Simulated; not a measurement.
**GeSe2: tests of the settings**

One table from this session's results is given with a row withheld; the runs are named, their logs left out.

Computed with an electronic-structure code (DFT PBE, scalar-relativistic, plane waves, PAW, unless a step's input says otherwise).

1 further run of the same task is left out (set aside as unsound or not needed).

## The structure to begin with

It takes space group I-42d (No. 122, tetragonal). Conventional cell: a = 5.937 Å, b = 5.937 Å, c = 9.571 Å, α = 90.00°, β = 90.00°, γ = 90.00°. Ge (site symmetry -4) is surrounded by 4 Se at 2.37 Å. Se (site symmetry 2) is surrounded by 2 Ge at 2.37 Å.

Coordinates:

```cif
data_structure
_symmetry_space_group_name_H-M 'P 1'
_symmetry_Int_Tables_number 1
_cell_length_a 6.3659
_cell_length_b 6.3659
_cell_length_c 6.3659
_cell_angle_alpha 124.413
_cell_angle_beta 124.413
_cell_angle_gamma 82.513
_cell_volume 168.66
loop_
_atom_site_label
_atom_site_type_symbol
_atom_site_fract_x
_atom_site_fract_y
_atom_site_fract_z
_atom_site_occupancy
Ge1 Ge 0.75000 0.25000 0.50000 1
Ge2 Ge 0.00000 0.00000 0.00000 1
Se1 Se 0.63704 0.62500 0.51204 1
Se2 Se 0.37500 0.88704 0.01204 1
Se3 Se 0.87500 0.36296 0.98796 1
Se4 Se 0.11296 0.12500 0.48796 1
```

The structure comes from the Materials Project (structure only); it is used as listed.

## The base run, which the others are set against

input.yaml

```yaml
crystal:
  lattice:
    - [-2.9683150457, 2.9683150457, 4.7856540259]
    - [2.9683150457, -2.9683150457, 4.7856540259]
    - [2.9683150457, 2.9683150457, -4.7856540259]
  atoms:
    - { symbol: Ge, position: [0.75, 0.25, 0.5] }
    - { symbol: Ge, position: [0.0, 0.0, 0.0] }
    - { symbol: Se, position: [0.63704322, 0.625, 0.51204322] }
    - { symbol: Se, position: [0.375, 0.88704322, 0.01204322] }
    - { symbol: Se, position: [0.875, 0.36295678, 0.98795678] }
    - { symbol: Se, position: [0.11295678, 0.125, 0.48795678] }
basis:
  ecutwfc: 420
kpoints:
  mp_grid: { grid: [6, 6, 6] }
hamiltonian:
  xc: pbe
scf:
  occupations: { method: gaussian, width: 0.02 }
output:
  forces: true
  stress: true
  eigenvalues: true
  populations: true
  write_density: true
  write_potential: true
  elf: true
  volumetric_format: npy
```

It was run beforehand and gave: -5077.9646 eV/atom at zero smearing, pressure 2.07 GPa, largest force 0.293 eV/Å, gap on the mesh 1.66 eV, in 7 SCF cycles and 33 s.

The first run:

input.yaml

```yaml
crystal:
  lattice:
    - [-2.9683150457, 2.9683150457, 4.7856540259]
    - [2.9683150457, -2.9683150457, 4.7856540259]
    - [2.9683150457, 2.9683150457, -4.7856540259]
  atoms:
    - { symbol: Ge, position: [0.75, 0.25, 0.5] }
    - { symbol: Ge, position: [0.0, 0.0, 0.0] }
    - { symbol: Se, position: [0.63704322, 0.625, 0.51204322] }
    - { symbol: Se, position: [0.375, 0.88704322, 0.01204322] }
    - { symbol: Se, position: [0.875, 0.36295678, 0.98795678] }
    - { symbol: Se, position: [0.11295678, 0.125, 0.48795678] }
basis:
  ecutwfc: 420
kpoints:
  mp_grid: { grid: [1, 1, 1] }
hamiltonian:
  xc: pbe
scf:
  occupations: { method: gaussian, width: 0.02 }
output:
  forces: true
  stress: true
  eigenvalues: true
```

Launch:

```bash
dft run input.yaml --threads 1 --pin off --max-ram 2560MiB --backend cpu --events-out ev --progress --plain --runs-dir out
```

Among the steps run: K-point mesh: 1×1×1; K-point mesh: 2×2×2; K-point mesh set to 4×4×4; K-point mesh: 8×8×8.

One of the session's tables, all rows but one given; the rest of the session is left out.

It belongs to the step «The sweep of the k-point mesh side by side». 

| mesh | pressure (GPa) | largest change of a force component (eV/Å) | gap on the mesh (eV) |
| --- | --- | --- | --- |
| 1×1×1 | 1.41 | 0.315 | 1.747 |
| 2×2×2 | ? | ? | ? |
| 4×4×4 | 2.07 | 0.002 | 1.663 |
| 6×6×6 | 2.07 | 0.000 | 1.663 |
| 8×8×8 | 2.07 | 0.000 | 1.663 |

**Question.** Estimate the row for 2×2×2.

The run gave: pressure (GPa): 2.22; largest change of a force component (eV/Å): 0.080; gap on the mesh (eV): 1.656. In the column «pressure (GPa)» it is the highest.

Limits of these values: Energies are per atom, extrapolated to zero smearing, and count from the base run (6×6×6 mesh through Γ, Gaussian smearing of 0.02 eV). The error changes sign along the series, since a k mesh isn't variational.

Cost: 7 of the runs behind this (PBE single point; inputs of 6 atoms) took 2.2 to 59 s of wall time each (median 11 s), on one thread of Intel Xeon Platinum 8259CL (Skylake/Cascade Lake). The hosts were shared, and the program was a development build.
